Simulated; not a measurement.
Start of a relaxation, (001) slab as cut from the bulk (Zr3O, P6_322 (No. 182), (0 0 1) face):

```yaml
crystal:
  lattice:
    - [5.65031, 0.00000, 0.00000]
    - [-2.82516, 4.89331, 0.00000]
    - [0.00000, 0.00000, 30.64606]
  atoms:
    - { symbol: O, position: [0.33333, 0.66667, 0.24473] }
    - { symbol: Zr, position: [0.66063, 0.00000, 0.28727] }
    - { symbol: Zr, position: [0.00000, 0.66063, 0.28727] }
    - { symbol: Zr, position: [0.33937, 0.33937, 0.28727] }
    - { symbol: O, position: [0.66667, 0.33333, 0.32982] }
    - { symbol: Zr, position: [0.00000, 0.33937, 0.37236] }
    - { symbol: Zr, position: [0.66063, 0.66063, 0.37236] }
    - { symbol: Zr, position: [0.33937, 0.00000, 0.37236] }
    - { symbol: O, position: [0.33333, 0.66667, 0.41491] }
    - { symbol: Zr, position: [0.66063, 0.00000, 0.45745] }
    - { symbol: Zr, position: [0.00000, 0.66063, 0.45745] }
    - { symbol: Zr, position: [0.33937, 0.33937, 0.45745] }
    - { symbol: O, position: [0.66667, 0.33333, 0.50000] }
    - { symbol: Zr, position: [0.00000, 0.33937, 0.54255] }
    - { symbol: Zr, position: [0.66063, 0.66063, 0.54255] }
    - { symbol: Zr, position: [0.33937, 0.00000, 0.54255] }
    - { symbol: O, position: [0.33333, 0.66667, 0.58509] }
    - { symbol: Zr, position: [0.66063, 0.00000, 0.62764] }
    - { symbol: Zr, position: [0.00000, 0.66063, 0.62764] }
    - { symbol: Zr, position: [0.33937, 0.33937, 0.62764] }
    - { symbol: O, position: [0.66667, 0.33333, 0.67018] }
    - { symbol: Zr, position: [0.00000, 0.33937, 0.71273] }
    - { symbol: Zr, position: [0.66063, 0.66063, 0.71273] }
    - { symbol: Zr, position: [0.33937, 0.00000, 0.71273] }
    - { symbol: O, position: [0.33333, 0.66667, 0.75527] }
```

Method: DFT PBE, scalar-relativistic, plane waves, PAW. Plane waves to 420 eV, a k mesh through Γ of 6×6×1 on the computed 25-atom cell and Gaussian smearing (0.10 eV); no spin polarisation. The cell repeats along c with a dipole correction in the vacuum.

All atoms are free. The cell is fixed. Force threshold 0.02 eV/Å.

Question: Where does it end?

Answer: The energy falls by 1.325 eV in 7 steps, to:

```yaml
crystal:
  lattice:
    - [5.65031, 0.00000, 0.00000]
    - [-2.82516, 4.89331, 0.00000]
    - [0.00000, 0.00000, 30.64606]
  atoms:
    - { symbol: O, position: [0.33333, 0.66667, 0.25660] }
    - { symbol: Zr, position: [0.65288, 0.99467, 0.28875] }
    - { symbol: Zr, position: [0.00533, 0.65821, 0.28875] }
    - { symbol: Zr, position: [0.34179, 0.34712, 0.28875] }
    - { symbol: O, position: [0.66667, 0.33333, 0.33117] }
    - { symbol: Zr, position: [0.00326, 0.34284, 0.37166] }
    - { symbol: Zr, position: [0.65716, 0.66042, 0.37166] }
    - { symbol: Zr, position: [0.33958, 0.99674, 0.37166] }
    - { symbol: O, position: [0.33333, 0.66667, 0.41458] }
    - { symbol: Zr, position: [0.66022, 0.00002, 0.45747] }
    - { symbol: Zr, position: [0.99998, 0.66020, 0.45747] }
    - { symbol: Zr, position: [0.33980, 0.33978, 0.45747] }
    - { symbol: O, position: [0.66667, 0.33333, 0.50000] }
    - { symbol: Zr, position: [0.99998, 0.33978, 0.54253] }
    - { symbol: Zr, position: [0.66022, 0.66020, 0.54253] }
    - { symbol: Zr, position: [0.33980, 0.00002, 0.54253] }
    - { symbol: O, position: [0.33333, 0.66667, 0.58542] }
    - { symbol: Zr, position: [0.65716, 0.99674, 0.62834] }
    - { symbol: Zr, position: [0.00326, 0.66042, 0.62834] }
    - { symbol: Zr, position: [0.33958, 0.34284, 0.62834] }
    - { symbol: O, position: [0.66667, 0.33333, 0.66883] }
    - { symbol: Zr, position: [0.00533, 0.34712, 0.71125] }
    - { symbol: Zr, position: [0.65288, 0.65821, 0.71125] }
    - { symbol: Zr, position: [0.34179, 0.99467, 0.71125] }
    - { symbol: O, position: [0.33333, 0.66667, 0.74340] }
```

Cost: 1 run of about 11 core-minutes, on Intel Xeon Platinum 8488C (Sapphire Rapids) (shared hosts).